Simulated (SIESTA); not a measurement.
TlBr under changes of volume

One of the cells (31.522 Å³/atom); the others are scaled copies at fixed shape and fractional positions:

```xyz
2
Lattice="3.9800 0.0000 0.0000 0.0000 3.9800 0.0000 0.0000 0.0000 3.9800" Properties=species:S:1:pos:R:3 pbc="T T T"
Tl    0.0000    0.0000    0.0000
Br    1.9900    1.9900    1.9900
```

```yaml
Program: SIESTA 5.4.2
Functional: LDA
Potentials_or_basis: PseudoDojo 0.4 standard (LDA files)
Basis: DZP (energy shift 0.003 Ry; two zetas on semicore shells)
Grid_cutoff: 500 Ry
Energy_shift: 0.003 Ry
k_mesh: 7 × 7 × 7
Occupations: fermi-dirac, width 0.05 eV
Spin: no spin polarisation
```

```csv
volume (Å³/atom),energy over the lowest point (meV/atom),pressure (GPa),gap on the mesh (eV)
29.631,0.00,-1.1,2.10
30.262,5.62,-1.7,2.13
30.892,?,?,?
31.522,22.77,-2.6,2.18
32.153,33.81,-3.0,2.20
32.783,46.29,-3.3,2.22
33.414,60.00,-3.6,2.24
```

Problem. What does the run at 30.892 Å³/atom give?

Solution. Energy over the lowest point 13.30 meV/atom; pressure -2.2 GPa; gap on the mesh 2.15 eV.

Worked out: A Birch-Murnaghan fit of order 3 (a polynomial in V^(-2/3)) to the other rows has no minimum within the range. It gives 13.29 meV/atom at 30.892 Å³/atom, against the run's 13.30, and -dE/dV = -2.2 GPa, against -2.2. A straight line through the other rows of the gap, of slope 1.16 eV per unit of ln V (its deformation potential), gives 2.15 eV, against the run's 2.15.

Energies are extrapolated to zero smearing.

Caveats: spin-orbit coupling is left out, which as a rule narrows the gap of such compounds by several tenths of an eV; an odd mesh through Γ misses points on the zone boundary, where band edges often lie; the basis of atomic orbitals isn't converged, which shifts pressures, moduli and gaps.

Time and hardware: 7 timed runs behind this (LDA single point; inputs of 2 atoms) took 22 to 27 s of wall time each (median 24 s), on one thread of Intel Xeon 6975P-C (Granite Rapids). Launch command of the longest: `siesta TlBr.fdf > TlBr.out 2>&1`. The hosts were shared with other jobs.
